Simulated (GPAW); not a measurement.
Nb3In in GPAW: the effect of strain hydrostatic

Crystal: Nb3In.

```xyz
8
Lattice="5.0909 0.0000 0.0000 0.0000 5.0909 0.0000 0.0000 0.0000 5.0909" Properties=species:S:1:pos:R:3 pbc="T T T"
In    2.5454    2.5454    2.5454
In    0.0000    0.0000    0.0000
Nb    0.0000    2.5454    1.2727
Nb    0.0000    2.5454    3.8182
Nb    2.5454    1.2727    0.0000
Nb    3.8182    0.0000    2.5454
Nb    2.5454    3.8182    0.0000
Nb    1.2727    0.0000    2.5454
```

Alike in all runs:

```yaml
Program: GPAW 26.7.0
Task: single point
Functional: PBEsol
Potentials_or_basis: PAW data sets generated in the run's folder for this functional
Cutoff: 600 eV
Basis: pw
k_mesh: 5 × 5 × 5
Occupations: fermi-dirac, width 0.05 eV
Spin: no spin polarisation
Maxiter: 150
```

| strain hydrostatic | pressure (GPa) |
| --- | --- |
| -0.04 | 19.5 |
| -0.02 | 5.9 |
| -0.01 | 0.4 |
| 0 | -4.4 |
| 0.01 | -8.6 |
| 0.02 | ? |
| 0.04 | -18.0 |

Q: What does the run with strain hydrostatic 0.02 give?

A: Pressure -12.2 GPa.

Worked out: A parabola through the other rows of the pressure, of slope -336 GPa per unit of strain hydrostatic there, gives -12.5 GPa, against the run's -12.2.

Caveats: the density grid can change from cell to cell, which puts small steps into energies and stress.

Timing: 7 timed runs behind this (PBEsol single point; inputs of 8 atoms) took 54 to 59 s of wall time each (median 58 s), on one thread of AMD EPYC 9R45 (Zen 5). The hosts were shared with other jobs, which can slow a run.
